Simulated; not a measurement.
# A vibration from a frozen displacement in GaSb

Method: DFT r2SCAN, scalar-relativistic, plane waves, PAW. Settings: plane waves to 500 eV, k-mesh 10×10×10 (Γ-centred), Gaussian smearing 0.05 eV. Spin–orbit coupling is left out, which matters for the heavy elements here. No spin polarisation. Energies are free energies at this smearing, counted from the undisturbed cell; pressure is positive in compression.

Zero of the scan (as given, not relaxed at this level; it stands at 0.4 GPa):

```xyz
2
Lattice="0.0000 3.0590 3.0590 3.0590 0.0000 3.0590 3.0590 3.0590 0.0000" Properties=species:S:1:pos:R:3 pbc="T T T"
Ga    0.0000    0.0000    0.0000
Sb    4.5885    4.5885    4.5885
```

Every Ga atom is moved by x along the Cartesian unit vector (0.707, 0.707, 0.000); the cell and all other atoms stay fixed. The cell's volume is 57.25 Å³; the moved atoms weigh 69.723 u together and the others 121.760 u. Some rows repeat others by symmetry and weren't run.

```csv
x (Å),ΔE (meV/cell),total force on the moved atoms along the move (eV/Å),pressure (GPa)
-0.1000,41.37,0.8284,0.5848
-0.0875,31.67,0.7245,0.5362
-0.0750,23.26,0.6207,0.4944
-0.0625,16.15,0.5170,0.4592
-0.0500,10.33,0.4135,0.4305
-0.0375,5.81,0.3100,0.4082
-0.0250,2.58,0.2066,0.3923
0.0000,0.00,0.0000,0.3796
0.0250,2.58,-0.2066,0.3923
0.0375,5.81,-0.3100,0.4082
0.0500,10.33,-0.4135,0.4305
0.0625,16.15,-0.5170,0.4592
0.0750,23.26,-0.6207,0.4944
0.0875,31.67,-0.7245,0.5362
0.1000,41.37,-0.8284,0.5848
```

Problem. What frequency belongs to this motion?

Solution. The force constant is k = −dF/dx = 8.265 eV/Å², from the parabola through x = -0.0250, 0 and 0.0250. In every cell the moved atoms swing against the rest, so the mass is μ = m₁m₂/(m₁ + m₂) = 44.335 u, and ν̃ = 521.5 cm⁻¹ × √(|k|/μ) = 225 cm⁻¹. To first order in x, and within 1 %, the force on every atom lies along the move and, within each of the two groups, in proportion to the atom's mass, so this is itself a mode at the zone centre of this cell, taken without macroscopic field (the transverse frequency in a polar insulator).

Problem. How far does the harmonic law reach?

Solution. At x = -0.100 Å, kx²/2 = 41.32 meV against the computed 41.37 meV (+0.1 %): the well is still close to harmonic there.

Problem. The pressure changes with x². What does that say about the frequency under compression?

Solution. With E = k(V)x²/2, k ∝ V^(−2γ) and x scaling with the cell as V^(1/3), P − P0 = −∂E/∂V = (2γ − 2/3) ΔE/V. At x = 0.0375 Å, V(P − P0) = 57.25 × 0.02861 / 160.2 eV = 10.22 meV and ΔE = 5.81 meV, so γ = 1/3 + V(P − P0)/(2ΔE) = 1.21. This is the Grüneisen parameter of the motion under uniform scaling of the cell: shrinking the cell evenly by 1 % in volume raises the frequency by about 1.21 %.

The 225 cm⁻¹ mode is the transverse optical vibration of zinc-blende GaSb, close to the measured value. Its restoring force comes mainly from stretching and compressing the directional, largely covalent Ga–Sb bonds as the two sublattices move against each other. Cubic symmetry makes the mode threefold degenerate, so the harmonic frequency doesn't depend on the direction chosen.

The anharmonicity does depend on it. The leading cubic term is proportional to the product of the three Cartesian displacements and vanishes along this line. The even energy curve and the small deviation at its end therefore show weak quartic anharmonicity along this path, not that phonon–phonon coupling is weak. A displacement along a bond would expose the cubic term.

The positive Grüneisen parameter of 1.21 fits a bond-stretching mode, since shorter bonds are stiffer. It can't stand in for the thermal expansion, which averages over all modes, including the transverse acoustic ones near the zone boundary that typically soften under compression in tetrahedral semiconductors.

Time and hardware: 8 of the runs behind this (r2SCAN single point; inputs of 2 atoms) took 27 to 99 s of wall time each (median 90 s), on one thread of Intel Xeon at 2.5 GHz (Skylake/Cascade Lake). Launch command: `dft run input.yaml --threads 1 --pin off --max-ram 2560MiB --backend cpu --events-out ev --progress --plain --runs-dir out`. The hosts were shared, so the times are rough. The program was a development build.
